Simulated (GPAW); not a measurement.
# CuPd (R-3m) in GPAW: notebook

Aim: see how the results for CuPd move with the level of theory and the settings. Levels: PBEsol, LDA. Tasks: band structure, equation of state.

Program: GPAW 26.7.0. These are calculated values, not measurements. Logs are shortened: lines on timing, memory, paths and dates and some standing lists are left out, and cuts for length are marked. The log counts tension as positive stress, the text compression.

**1. The structure**

The structure is trigonal, space group R-3m (No. 166). The conventional cell has a = 2.709 Å, b = 2.709 Å, c = 12.657 Å, α = 90.00°, β = 90.00°, γ = 120.00°. Around Pd (site symmetry -3m) lie 6 Cu at 2.63 Å and 6 Pd at 2.71 Å. Cu (site symmetry -3m) is surrounded by 6 Pd at 2.63 Å and 6 Cu at 2.71 Å.

The cell comes from a database or a generator and needn't be the stable form of this composition.

**2. Band structure, PBEsol**

run.py reads:

```python
from ase import Atoms
from ase.dft.bandgap import bandgap
from ase.io import write
from ase.units import GPa
from gpaw import GPAW, PW, setup_paths

setup_paths.insert(0, '.')

atoms = Atoms(['Pd', 'Cu'],
              cell=[[1.3545766024, 0.782065166, 4.2189548006],
                    [-1.3545766024, 0.782065166, 4.2189548006],
                    [0.0, -1.5641303321, 4.2189548006]],
              scaled_positions=[[0.5, 0.5, 0.5],
                                [0.0, 0.0, 0.0]],
              pbc=True)

calc = GPAW(mode=PW(600),
            xc='PBEsol',
            kpts={'size': (8, 8, 8), 'gamma': True},
            occupations={'name': 'fermi-dirac', 'width': 0.05},
            nbands=26,
            convergence={'density': 1e-05, 'energy': 1e-05},
            maxiter=150,
            txt='gpaw.txt')
atoms.calc = calc
energy = atoms.get_potential_energy()
forces = atoms.get_forces()
stress = atoms.get_stress()
calc.write('gs.gpw')
write('result.traj', atoms)
print(f'Energy: {energy:.6f} eV')
print('Forces (eV/A):')
print(forces.round(4))
print('Stress (GPa):', (stress / GPa).round(3))
print('Fermi level:', round(calc.get_fermi_level(), 4), 'eV')
print(f'Gap: {bandgap(calc)[0]:.4f} eV, direct: {bandgap(calc, direct=True)[0]:.4f} eV')

path = atoms.cell.bandpath('GLB1,BZGX,QFP1Z,LP', npoints=60, eps=1e-4)
bs_calc = calc.fixed_density(kpts=path, symmetry='off', nbands=37,
                             convergence={'bands': 'CBM+6.0', 'eigenstates': 1e-6}, txt='bands.txt')
bs = bs_calc.band_structure()
bs.write('bs.json')
print(f'Gap on the path: {bandgap(bs_calc)[0]:.4f} eV')
```

Potentials or basis: PAW data sets generated in the run's folder for this functional, pw.

The run is started by

```sh
> gpaw-setup -f PBEsol Cu Pd
> OMP_NUM_THREADS=1 python run.py
```

gpaw.txt:

```text
__  _  _
 | _ |_)|_||  |
 |__||  | ||/\| - 26.7.0

Input parameters:
  mode=PW(ecut=600.0),
  convergence={'density': 1e-05, 'energy': 1e-05},
  kpts=MonkhorstPack(size=(8, 8, 8), gamma=True),
  maxiter=150,
  nbands=26,
  occupations=Occupations(name='fermi-dirac', width=0.05),
  xc=XC(name='PBEsol')

Diagonalizing LCAO Hamiltonian
Converting LCAO to pw mode

       Pd

       Cu

Atoms  # Å, Bohr magnetons
|   | symbol |        x |         y |        z |    initial magnetic moments |
|---|--------|----------|-----------|----------|-----------------------------|
| 0 |     Pd | 0.000000 | -0.000000 | 6.328432 | ( 0.0000,  0.0000,  0.0000) |
| 1 |     Cu | 0.000000 |  0.000000 | 0.000000 | ( 0.0000,  0.0000,  0.0000) |

Unit cell  # Å
| periodic |         x |         y |        z |  lengths |    angles |
|----------|-----------|-----------|----------|----------|-----------|
|      yes |  1.354577 |  0.782065 | 4.218955 | 4.499565 | 35.040895 |
|      yes | -1.354577 |  0.782065 | 4.218955 | 4.499565 | 35.040895 |
|      yes |  0.000000 | -1.564130 | 4.218955 | 4.499565 | 35.040895 |

Number of symmetries: 12
Symmetry operations  # r_c * U_cc + t_c -> r_c
|    | kind |            matrix            |
|----|------|------------------------------|
|  0 |  E   |  1, 0, 0,  0, 1, 0,  0, 0, 1 |
|  1 |  σ   |  1, 0, 0,  0, 0, 1,  0, 1, 0 |
|  2 |  σ   |  0, 1, 0,  1, 0, 0,  0, 0, 1 |
|  3 |  C3  |  0, 1, 0,  0, 0, 1,  1, 0, 0 |
|  4 |  C3  |  0, 0, 1,  1, 0, 0,  0, 1, 0 |
|  5 |  σ   |  0, 0, 1,  0, 1, 0,  1, 0, 0 |
|  6 |  C2  |  0, 0,-1,  0,-1, 0, -1, 0, 0 |
|  7 |  S6  |  0, 0,-1, -1, 0, 0,  0,-1, 0 |
|  8 |  S6  |  0,-1, 0,  0, 0,-1, -1, 0, 0 |
|  9 |  C2  |  0,-1, 0, -1, 0, 0,  0, 0,-1 |
| 10 |  C2  | -1, 0, 0,  0, 0,-1,  0,-1, 0 |
| 11 |  i   | -1, 0, 0,  0,-1, 0,  0, 0,-1 |

BZ-sampling:
  Number of BZ points: 512
  Number of IBZ points: 65

  Monkhorst-Pack size: [8, 8, 8]
  Monkhorst-Pack shift: [0.0625, 0.0625, 0.0625]

K-points  # in reciprocal-cell coordinates
|     |                                coordinates |     weight |
|-----|--------------------------------------------|------------|
|   0 | (  0.00000000,   0.00000000,   0.00000000) | 0.00195312 |
|   1 | (  0.12500000,   0.00000000,  -0.12500000) | 0.01171875 |
|   2 | (  0.12500000,   0.00000000,   0.00000000) | 0.01171875 |
|   3 | (  0.12500000,   0.12500000,  -0.12500000) | 0.01171875 |
|   4 | (  0.12500000,   0.12500000,   0.00000000) | 0.01171875 |
|   5 | (  0.12500000,   0.12500000,   0.12500000) | 0.00390625 |
|   6 | (  0.25000000,  -0.12500000,  -0.12500000) | 0.01171875 |
|   7 | (  0.25000000,   0.00000000,  -0.25000000) | 0.01171875 |
|   8 | (  0.25000000,   0.00000000,  -0.12500000) | 0.02343750 |
|   9 | (  0.25000000,   0.00000000,   0.00000000) | 0.01171875 |
| ... |                                            |            |
|  64 | (  0.50000000,   0.50000000,   0.50000000) | 0.00195312 |

Plane wave coefficients: 926
Cutoff: 600.0 eV

Spin-components: 1 (collinear spins)
Bands:           26
Projectors:      12
Spin-degeneracy: 2
Datatype:        complex128

Parallelization:
  kpt:    1
  domain: 1
  band:   1

Density:
  Valence electrons: 27.0
  Components: 1
  Grid points: [27 27 27]
  Charge: 0.0  # |e|

Potential:
  Grid points: [27 27 27]

species:
  Pd:
    name:    Palladium
    Z:       46.0
    valence: 16
    core:    30
    charge:  0.0  # [|e|]
    compensation charges:
      type: gauss
      rc: 0.38  # [Å]
      lmax: 2
    cutoffs:
      filter: 2.38  # [Å]
      core: 2.28  # [Å]
    projectors
    | kind |    occ | energy [eV] | rcut [Å] |
    |------|--------|-------------|----------|
    |   5s |  0.000 |      -3.290 |    1.228 |
    |   4p |  6.000 |     -51.151 |    1.360 |
    |   5p |  0.000 |      -0.235 |    1.360 |
    |   4d | 10.000 |      -4.049 |    1.228 |
    |    s |        |      23.922 |    1.228 |
    |    d |        |      23.162 |    1.228 |

    Using partial waves for Pd as LCAO basis

  Cu:
    name:    Copper
    Z:       29.0
    valence: 11
    core:    18
    charge:  0.0  # [|e|]
    compensation charges:
      type: gauss
      rc: 0.33  # [Å]
      lmax: 2
    cutoffs:
      filter: 2.06  # [Å]
      core: 2.43  # [Å]
    projectors
    | kind |    occ | energy [eV] | rcut [Å] |
    |------|--------|-------------|----------|
    |   4s |  1.000 |      -4.607 |    1.164 |
    |   4p |  0.000 |      -0.637 |    1.164 |
    |   3d | 10.000 |      -5.060 |    1.058 |
    |    s |        |      22.604 |    1.164 |
    |    p |        |      26.574 |    1.164 |
    |    d |        |      22.151 |    1.058 |

    Using partial waves for Cu as LCAO basis

Reference energy: -182145.080676  # eV

eigensolver:
  PPCG
  Converge bands: occupied
  niter=2

density mixing:
  MSR1-Mixer
  Pratt-step length: 0.05
  Maximum mixing coefficient: 0.75
  Old densities: 10
  SVD Regularization: 0.005
  Good broyden scale: 1.0
  Trust region scale: 1.0
  Backstep threshold: 4.0
  History deletion threshold: 6.0
  Fourier metric: weight=20.0, sigma=0.015

occupation numbers:
  Fermi-Dirac:
    width: 0.0500  # eV

poisson solver:
  ecut: 4800.0  # eV

xc functional:
  name: PBEsol with 2 nearest neighbor stencil

convergence criteria:
- Maximum integral of absolute [dens]ity change: 1e-05 electrons / valence electron
- Maximum [total energy] change in last 3 cyles: 1e-05 eV / valence electron
- Maximum integral of absolute [eigenst]ate change: 4e-08 eV^2 / valence electron
maximum number of iterations: 150

SCF iterations
|iter     | |      energy | eigst |  dens |
|---------|-|-------------|-------|-------|
|iter:   1| |  -11.357355 | -0.04 |       |
|iter:   2| |  -10.560969 | -2.37 | -0.91 |
|iter:   3| |   -9.359072 | -1.46 | -0.99 |
|iter:   4| |   -9.013491 | -2.48 | -1.40 |
|iter:   5| |   -8.988177 | -3.49 | -1.85 |
|iter:   6| |   -8.977056 | -3.52 | -2.10 |
|iter:   7| |   -8.975734 | -4.83 | -2.77 |
|iter:   8| |   -8.975756 | -5.87 | -3.37 |
|iter:   9| |   -8.975753c| -6.72 | -3.91 |
|iter:  10| |   -8.975752c| -7.31 | -4.41 |
|iter:  11| |   -8.975752c| -7.96c| -5.04c|

Converged in 11 steps
Energy contributions relative to reference atoms: (reference = -182145.080676)

Energy contributions:
  Kinetic:         -16.607803
  Coulomb:           9.208158
  Zero:             -0.097692
  External:          0.000000
  Xc:               -1.471181
  Entropy:          -0.014467
  Spinorbit:         0.000000
  ----------------------------
  Free energy:      -8.982985
  Extrapolated:     -8.975752

dipole moment: (0.000000, 0.000000, -27.477117)  # |e|*Ang

Fermi level: 8.326
Eigenvalues  # (at kpt = [0.000, 0.000, 0.000])
| band index |      eig [eV] | occ [0-2] |
|------------|---------------|-----------|
|          0 |       -41.400 |     2.000 |
|        ... |               |           |
|          6 |         5.423 |     2.000 |
|          7 |         5.911 |     2.000 |
|          8 |         5.911 |     2.000 |
|          9 |         6.118 |     2.000 |
|         10 |         6.926 |     2.000 |
|         11 |         6.926 |     2.000 |
[... 8 lines left out ...]
|         20 |        32.805 |     0.000 |
|         21 |        32.805 |     0.000 |
|        ... |               |           |
|         25 |        34.928 |     0.000 |

No gap
No difference between direct/indirect transitions

Forces  # eV/Ang
|       x |       y |       z |
|---------|---------|---------|
| 0.00000 | 0.00000 | 0.00000 |  # Pd   0
| 0.00000 | 0.00000 | 0.00000 |  # Cu   1

Stress tensor  # eV/Ang^3
|         x |        y |         z |
|-----------|----------|-----------|
|  0.018473 | 0.000000 | -0.000000 |
| -0.000000 | 0.018473 |  0.000000 |
| -0.000000 | 0.000000 |  0.012486 |

# Writing to gs.gpw (mode='')
```

Wall time 51 s (1 thread of AMD EPYC 9R45 (Zen 5), shared host); peak memory 0.28 GiB.

Results:

```yaml
Free_energy: -8.9830 eV
Pressure: -2.6 GPa
Band_gap_along_the_path: none (metal or under the smearing width)
```

Levels at the corners of the path, in eV from the Fermi level:
```tsv
point	band 10	band 11	band 12	band 13	band 14	band 15	band 16
Γ	-2.21	-1.40	-1.40	-0.30	-0.30	0.72	6.63
L	-1.77	-1.56	-1.07	0.23	1.66	3.31	7.46
B1	-1.52	-1.43	-0.89	-0.41	4.14	5.19	5.99
B	-1.52	-1.43	-0.89	-0.41	4.14	5.19	5.99
Z	-2.08	-2.08	-1.56	-1.56	-0.93	-0.93	13.76
Γ	-2.21	-1.40	-1.40	-0.30	-0.30	0.72	6.63
X	-1.55	-1.34	-0.94	-0.47	4.21	5.01	6.06
Q	-1.55	-1.34	-0.94	-0.47	4.21	5.01	6.06
F	-0.77	-0.34	-0.10	0.05	0.26	2.75	5.55
P1	-1.09	-0.72	-0.56	0.20	1.44	1.93	5.66
Z	-2.08	-2.08	-1.56	-1.56	-0.93	-0.93	13.76
L	-1.77	-1.56	-1.07	0.23	1.66	3.31	7.46
P	-1.09	-0.72	-0.56	0.20	1.44	1.93	5.66
```

Caveat: with these Cu and Au data sets, volumes or pressures lay over 1.5 % or 2 GPa off other programs in two to four cells of ten; the program warned that so skewed a cell can give wrong results.

**3. Band structure, LDA**

run.py: that of step 2 with these lines changed.

```diff
@@ -4,5 +4,3 @@
 from ase.units import GPa
-from gpaw import GPAW, PW, setup_paths
-
-setup_paths.insert(0, '.')
+from gpaw import GPAW, PW
 
@@ -17,3 +15,3 @@
 calc = GPAW(mode=PW(600),
-            xc='PBEsol',
+            xc='LDA',
             kpts={'size': (8, 8, 8), 'gamma': True},
```

Potentials or basis: the program's PAW data sets (release 1.2.1) made for this functional, pw.

The run is started by

```sh
> OMP_NUM_THREADS=1 python run.py
```

Wall time 48 s (1 thread of AMD EPYC 9R45 (Zen 5), shared host); peak memory 0.28 GiB.

Results (log left out):

| Quantity | Value |
| --- | --- |
| Free energy | -10.0024 eV |
| Pressure | -8.9 GPa |
| Band gap along the path | none (metal or under the smearing width) |

Stress tensor (GPa, compression positive):
```
-9.04  0.00  0.00
 0.00 -9.04  0.00
 0.00  0.00 -8.72
```

Levels at the corners of the path, in eV from the Fermi level:
```csv
point,band 9,band 10,band 11,band 12,band 13,band 14,band 15,band 16
Γ,-2.45,-2.24,-1.43,-1.43,-0.30,-0.30,0.75,6.59
L,-2.23,-1.81,-1.55,-1.11,0.23,1.63,3.32,7.43
B1,-2.29,-1.54,-1.45,-0.91,-0.42,4.16,5.20,5.93
B,-2.29,-1.54,-1.45,-0.91,-0.42,4.16,5.20,5.93
Z,-2.39,-2.12,-2.12,-1.60,-1.60,-0.92,-0.92,13.77
Γ,-2.45,-2.24,-1.43,-1.43,-0.30,-0.30,0.75,6.59
X,-2.27,-1.57,-1.36,-0.96,-0.48,4.22,5.00,6.01
Q,-2.27,-1.57,-1.36,-0.96,-0.48,4.22,5.00,6.01
F,-1.12,-0.80,-0.35,-0.11,0.09,0.27,2.76,5.50
P1,-1.48,-1.13,-0.73,-0.56,0.20,1.46,1.92,5.62
Z,-2.39,-2.12,-2.12,-1.60,-1.60,-0.92,-0.92,13.77
L,-2.23,-1.81,-1.55,-1.11,0.23,1.63,3.32,7.43
P,-1.48,-1.13,-0.73,-0.56,0.20,1.46,1.92,5.62
```

Caveat: with these Cu and Au data sets, volumes or pressures lay over 1.5 % or 2 GPa off other programs in two to four cells of ten; the program warned that so skewed a cell can give wrong results.

**4. Equation of state, LDA**

run.py reads:

```python
from ase import Atoms
from ase.eos import EquationOfState
from ase.io import Trajectory
from ase.units import GPa
from gpaw import GPAW, PW

atoms = Atoms(['Pd', 'Cu'],
              cell=[[1.3545766024, 0.782065166, 4.2189548006],
                    [-1.3545766024, 0.782065166, 4.2189548006],
                    [0.0, -1.5641303321, 4.2189548006]],
              scaled_positions=[[0.5, 0.5, 0.5],
                                [0.0, 0.0, 0.0]],
              pbc=True)

traj = Trajectory('eos.traj', 'w')
volumes, energies = [], []
for x in [0.94, 0.96, 0.98, 1.0, 1.02, 1.04, 1.06]:
    a = atoms.copy()
    a.set_cell(atoms.cell * x**(1 / 3), scale_atoms=True)
    calc = GPAW(mode=PW(600),
                xc='LDA',
                kpts={'size': (8, 8, 8), 'gamma': True},
                occupations={'name': 'fermi-dirac', 'width': 0.05},
                nbands=26,
                convergence={'density': 1e-05, 'energy': 1e-05},
                maxiter=150,
                txt=f'eos-{x:.2f}.txt')
    a.calc = calc
    energies.append(a.get_potential_energy(force_consistent=True))
    volumes.append(a.get_volume())
    p = -a.get_stress()[:3].mean() / GPa
    calc.write(f'eos-{x:.2f}.gpw')
    traj.write(a)
    print(f'{x:.2f} {volumes[-1]:10.4f} A^3 {energies[-1]:14.6f} eV {p:9.3f} GPa', flush=True)

v0, e0, B = EquationOfState(volumes, energies, eos='birchmurnaghan').fit()
print(f'V0 = {v0:.4f} A^3, E0 = {e0:.6f} eV, B0 = {B / GPa:.2f} GPa')
```

The run is started by

```sh
> OMP_NUM_THREADS=1 python run.py
```

Run time: 3.5 min. Hardware: 1 thread of AMD EPYC 9R45 (Zen 5), shared host; peak memory 0.35 GiB.

It converged, with:

- Equilibrium volume: 12.76 Å³/atom
- Bulk modulus at fixed shape and positions: 200 GPa
- Pressure derivative of the bulk modulus: 5.0

Energy against volume, from the lowest point:
```tsv
volume (Å³/atom)	energy (meV/atom)
12.604	0.56
12.872	0.00
13.140	6.13
13.408	18.14
13.676	35.33
13.945	57.11
14.213	82.86
```

Caveat: with these Cu and Au data sets, volumes or pressures lay over 1.5 % or 2 GPa off other programs in two to four cells of ten; the cell was scaled at fixed shape and fractional positions, which overstates the stiffness of a crystal with free parameters, most of all of layers and chains; the program warned that so skewed a cell can give wrong results.

**5. For comparison**

An earlier run on the cell as given: functional PBEsol; potentials or basis PAW data sets generated in the run's folder for this functional; cutoff 600 eV; basis pw; k mesh 11 × 11 × 11; occupations fermi-dirac, width 0.05 eV; no spin polarisation.

- Pressure: -3.0 GPa
- Band gap on the k mesh: none (metal or under the smearing width)
